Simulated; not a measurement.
# Formation energy of YbCu4Au

Level of theory: DFT, PBE with spin–orbit coupling, two-component spinors; plane waves to 420 eV with PAW datasets, Γ-centred 8×8×8 mesh, 0.05 eV Gaussian smearing. The datasets are the program's generated set soft_2.

The chain of runs began from a structure of the Materials Project database, expanded in volume; all values here are this work's own. Such entries can be computed or ordered models and not known phases.

The structure is cubic, space group F-43m (No. 216). Conventional cell: a = 7.124 Å, b = 7.124 Å, c = 7.124 Å, α = 90.00°, β = 90.00°, γ = 90.00°. Around Au (site symmetry -43m) lie 12 Cu at 2.95 Å and 4 Yb at 3.08 Å. Cu (site symmetry 3m) has 6 Cu at 2.51 to 2.53 Å as nearest neighbours. Yb (site symmetry -43m) has 12 Cu at 2.95 Å and 4 Au at 3.08 Å as nearest neighbours. (Neighbours are counted to 15 % beyond the shortest distance.)

The elements were computed in their standard states with the same datasets, cutoff and functional. Total energies depend on the potentials used, so only differences within one code and one set of settings carry meaning.

Energy of the relaxed cell (6 atoms, smearing extrapolated to zero): -53501.660 eV. Elements, in eV/atom: Au -13186.806, Cu -6625.543, Yb -13810.965.

Task: What is the formation energy?

Result: [-53501.660 − (1 × -13186.806 + 4 × -6625.543 + 1 × -13810.965)] / 6 = -0.29 eV/atom, or -28 kJ per mole of atoms.

The value is for 0 K, without zero-point energy. A negative value shows stability against the elements alone, not against other compounds or structures.

The calculation's cell holds 119 valence electrons, an odd number. Without magnetic order each Kramers pair of bands takes two, so one stays part-filled and the crystal must be a metal. (Only strong correlation, outside this picture, could make a Mott insulator of it.)

Without a U the 4f levels of Yb lie too near the Fermi level, so their share of the states there, and what hangs on it, is overstated.

Timing: the PBE single point with spin-orbit coupling behind this (6 atoms in its input) took 6.1 min of wall time on 4 threads of Arm Neoverse V2, with a peak memory of 2.5 GiB. The command was `dft run input.yaml --threads 4 --pin off --max-ram 7168MiB --backend cpu --events-out ev --progress --plain --runs-dir out`. The host was shared, so the time is rough. The program was a development build.
